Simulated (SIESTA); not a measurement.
TiAu:

```xyz
2
Lattice="2.9865 0.0000 0.0000 -1.4932 2.5864 0.0000 0.0000 0.0000 4.5540" Properties=species:S:1:pos:R:3 pbc="T T T"
Au    0.0000    1.7242    2.2770
Ti    0.0000    0.0000    0.0000
```

Measurements of this composition are mostly on another form, of space group No. 51.

| Quantity | Value |
| --- | --- |
| Program | SIESTA 5.4.2 |
| Task | relaxation of cell and atoms |
| Functional | PBEsol |
| Potentials or basis | PseudoDojo 0.4 standard (PBEsol files) |
| Basis | DZP (energy shift 0.003 Ry; two zetas on semicore shells) |
| Grid cutoff | 800 Ry |
| Energy shift | 0.003 Ry |
| k mesh | 8 × 8 × 4 |
| Occupations | fermi-dirac, width 0.05 eV |
| Spin | no spin polarisation |

At the start: pressure -6.8 GPa; volume 17.59 Å³/atom.

Question: How do energy, volume and symmetry change on relaxing?

Answer: Over 9 steps the energy falls by 27.3 meV/atom and the volume is 16.57 Å³/atom (-5.8 %); space group P-6m2 (No. 187, to 0.05 Å).

The path:
```
step  energy change (eV)  largest force (eV/Å)  pressure (GPa)  volume (Å³)
   1              0.0000                0.0000           -6.82        35.18
   2             -0.0055                0.0000           -6.41        35.05
   3             -0.0440                0.0000            0.44        33.27
   4              0.0776                0.0000          -10.98        36.55
   5              0.0061                0.0000           -7.49        35.32
   6             -0.0434                0.0000           -2.83        33.92
   7             -0.0547                0.0000           -0.21        33.17
   8             -0.0547                0.0000            0.07        33.12
   9             -0.0547                0.0000           -0.02        33.14
```

Final structure:
```
CELL_PARAMETERS angstrom
2.88285 -0.00002 0.00000
-1.44144 2.49661 0.00000
0.00000 0.00000 4.60462
ATOMIC_POSITIONS crystal
Au 0.33333 0.66667 0.50000
Ti 0.00000 0.00000 0.00000
```

Caveat: short orbitals over semicore shells can move pressures by several GPa; the basis of atomic orbitals isn't converged, which shifts pressures, moduli and gaps.

Timing: the PBEsol cell relaxation behind this (2 atoms in its input) needed 9 min of wall time on one thread of AMD EPYC 7R43 (Zen 3). The command was `siesta TiAu.fdf > TiAu.out 2>&1`. The host was shared with other jobs.
